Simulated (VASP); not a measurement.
# CdO2 (P-3m1) in VASP: a series of runs, part 3 of 3

VASP 6.6.1. The steps go on from the part before.

### 6 Equation of state, r2SCAN, 11.76 Å³/atom (a relaxed cell with its volume scaled by 0.98)

Contents of INCAR:

```
PREC = Accurate
ENCUT = 520
EDIFF = 1E-6
ISMEAR = -1
SIGMA = 0.05
LREAL = F
LASPH = T
NELM = 60
ALGO = Normal
ISIF = 2
LWAVE = F
LCHARG = F
METAGGA = R2SCAN
LMIXTAU = T
```

Contents of KPOINTS:

```
Automatic mesh
0
Gamma
  8 8 6
```

Contents of POSCAR:

```
CdO2                                    
1.0
    3.3715182418     -0.0000000000     -0.0000000000
   -1.6857591209      2.9198204467     -0.0000000000
    0.0000000000     -0.0000000000      3.5847172155
  Cd              O             
     1     2
Direct
     0.0000000000000000    0.0000000000000000    0.0000000000000000
     0.3333333332999970    0.6666666667000030    0.2821402600799966
     0.6666666667000030    0.3333333332999970    0.7178597399200034
```

Potentials or basis: VASP PAW PBE potentials, release 64 (Cd, O).

Started as:

```bash
$ cat potpaw_PBE.64/Cd/POTCAR potpaw_PBE.64/O/POTCAR > POTCAR
$ mpirun -np 1 vasp_std > vasp.out
```

It took 69 s on 1 thread of Intel Xeon 6975P-C (Granite Rapids), shared host; peak memory 0.18 GiB.

Results (log left out):

* Free energy: -32.0024 eV
* Pressure: 3.0 GPa
* Largest force: 0.100 eV/Å
* Band gap on the k mesh: none (metal or under the smearing width)

Caveat: the PAW data sets were made with another functional, which shifts forces and pressure a little.

### 7 Equation of state, r2SCAN, 12.00 Å³/atom

INCAR is that of step 6.

KPOINTS is that of step 6.

Contents of POSCAR:

```
CdO2                                    
1.0
    3.3942994615     -0.0000000000     -0.0000000000
   -1.6971497308      2.9395495617     -0.0000000000
    0.0000000000     -0.0000000000      3.6089390125
  Cd              O             
     1     2
Direct
     0.0000000000000000    0.0000000000000000    0.0000000000000000
     0.3333333332999970    0.6666666667000030    0.2821402600799966
     0.6666666667000030    0.3333333332999970    0.7178597399200034
```

Started as:

```bash
$ cat potpaw_PBE.64/Cd/POTCAR potpaw_PBE.64/O/POTCAR > POTCAR
$ mpirun -np 1 vasp_std > vasp.out
```

Run time: 67 s. Hardware: 1 thread of Intel Xeon 6975P-C (Granite Rapids), shared host; peak memory 0.18 GiB.

The run converged. Its results:

```
Free energy            : -32.0104 eV
Pressure               : 0.2 GPa
Largest force          : 0.004 eV/Å
Band gap on the k mesh : none (metal or under the smearing width)
```

Caveat: the PAW data sets were made with another functional, which shifts forces and pressure a little.

### 8 Equation of state, r2SCAN, 12.24 Å³/atom (a relaxed cell with its volume scaled by 1.02)

INCAR is that of step 7.

KPOINTS is that of step 7.

Contents of POSCAR:

```
CdO2                                    
1.0
    3.4167789210     -0.0000000000     -0.0000000000
   -1.7083894605      2.9590173446     -0.0000000000
    0.0000000000     -0.0000000000      3.6328399674
  Cd              O             
     1     2
Direct
     0.0000000000000000    0.0000000000000000    0.0000000000000000
     0.3333333332999970    0.6666666667000030    0.2821402600799966
     0.6666666667000030    0.3333333332999970    0.7178597399200034
```

Started as:

```bash
$ cat potpaw_PBE.64/Cd/POTCAR potpaw_PBE.64/O/POTCAR > POTCAR
$ mpirun -np 1 vasp_std > vasp.out
```

It took 64 s on 1 thread of Intel Xeon 6975P-C (Granite Rapids), shared host; peak memory 0.17 GiB.

Results (log left out):

| Item | Value |
| --- | --- |
| Free energy | -32.0064 eV |
| Pressure | -2.3 GPa |
| Largest force | 0.100 eV/Å |
| Band gap on the k mesh | none (metal or under the smearing width) |

Caveat: the PAW data sets were made with another functional, which shifts forces and pressure a little.

### 9 Equation of state, r2SCAN, 12.48 Å³/atom (a relaxed cell with its volume scaled by 1.04)

INCAR is that of step 8.

KPOINTS is that of step 8.

Contents of POSCAR:

```
CdO2                                    
1.0
    3.4389664188     -0.0000000000     -0.0000000000
   -1.7194832094      2.9782322814     -0.0000000000
    0.0000000000     -0.0000000000      3.6564304984
  Cd              O             
     1     2
Direct
     0.0000000000000000    0.0000000000000000    0.0000000000000000
     0.3333333332999970    0.6666666667000030    0.2821402600799966
     0.6666666667000030    0.3333333332999970    0.7178597399200034
```

Potentials or basis: VASP PAW PBE potentials, release 64 (Cd, O).

Started as:

```bash
$ cat potpaw_PBE.64/Cd/POTCAR potpaw_PBE.64/O/POTCAR > POTCAR
$ mpirun -np 1 vasp_std > vasp.out
```

Run time: 61 s. Hardware: 1 thread of Intel Xeon 6975P-C (Granite Rapids), shared host; peak memory 0.18 GiB.

The run converged. Its results:

```
Free energy            : -31.9917 eV
Pressure               : -4.6 GPa
Largest force          : 0.188 eV/Å
Band gap on the k mesh : none (metal or under the smearing width)
```

Caveat: the PAW data sets were made with another functional, which shifts forces and pressure a little.

### 10 Equation of state, r2SCAN

This run uses another cell than the first one, of 12.00 Å³/atom, 0.829 times its volume.

No new run: the results of the series are fitted here.

What came out:

```yaml
Equilibrium_volume: 12.04 Å³/atom
Bulk_modulus_at_fixed_shape_and_positions: 132 GPa
Pressure_derivative_of_the_bulk_modulus: "4.9 (rough: it moves with the points fitted)"
```

Energy against volume, from the lowest point:
```csv
volume (Å³/atom),energy (meV/atom)
11.523,9.87
11.763,2.69
12.003,0.00
12.243,1.35
12.483,6.25
```

Caveat: the cell was scaled at fixed shape and fractional positions, which overstates the stiffness of a crystal with free parameters, most of all of layers and chains; the PAW data sets were made with another functional, which shifts forces and pressure a little.

### 11 For comparison

An earlier run on the cell as given: functional PBE; potentials or basis VASP PAW PBE potentials, release 64 (Cd, O); cutoff 520 eV; k mesh 9 × 9 × 7; occupations fermi-dirac, width 0.05 eV; no spin polarisation.

* Pressure: -4.1 GPa
* Largest force: 0.022 eV/Å
* Band gap on the k mesh: none (metal or under the smearing width)

### 12 Summary

| task | level | cell | k mesh | cutoff (eV) | smearing | ladder | gap on the mesh (eV) | pressure (GPa) | largest force (eV/Å) |
| --- | --- | --- | --- | --- | --- | --- | --- | --- | --- |
| electric field gradients | PBEsol | P-3m1, 14.47 Å³/atom | 9 × 9 × 7 | 520 | gaussian 0.02 eV | - | none | -9.4 | 0.18 |
| core levels | PBEsol | P-3m1, 14.47 Å³/atom | 9 × 9 × 7 | 520 | gaussian 0.02 eV | - | none | -9.4 | 0.18 |
| phonons | PBEsol | relaxed | 7 × 7 × 5 | 600 | gaussian 0.02 eV | - | - | - | - |
| equation of state | r2SCAN | P-3m1, 12.0 Å³/atom | 8 × 8 × 6 | 520 | fermi-dirac 0.05 eV | gaps | - | - | - |
| single point | PBE | P-3m1, 14.47 Å³/atom | 9 × 9 × 7 | 520 | fermi-dirac 0.05 eV | - | none | -4.1 | 0.02 |

Alike in all rows: potentials or basis VASP PAW PBE potentials, release 64 (Cd, O); no spin polarisation.

Every run on the cell as given and a fine mesh finds a metal. The pressure there spans -9.4 GPa (PBEsol) to -4.1 GPa (PBE); a positive pressure means that this level wants a larger cell, a negative one a smaller.

Caveats: the PAW data sets were made with another functional, which shifts forces and pressure a little (some runs); the volume moved by over 15 % at a fixed basis, so the end points are rough (some runs); the cell was scaled at fixed shape and fractional positions, which overstates the stiffness of a crystal with free parameters, most of all of layers and chains (some runs).

Total energies depend on the potentials used, so only differences within one code and one set of settings carry meaning.
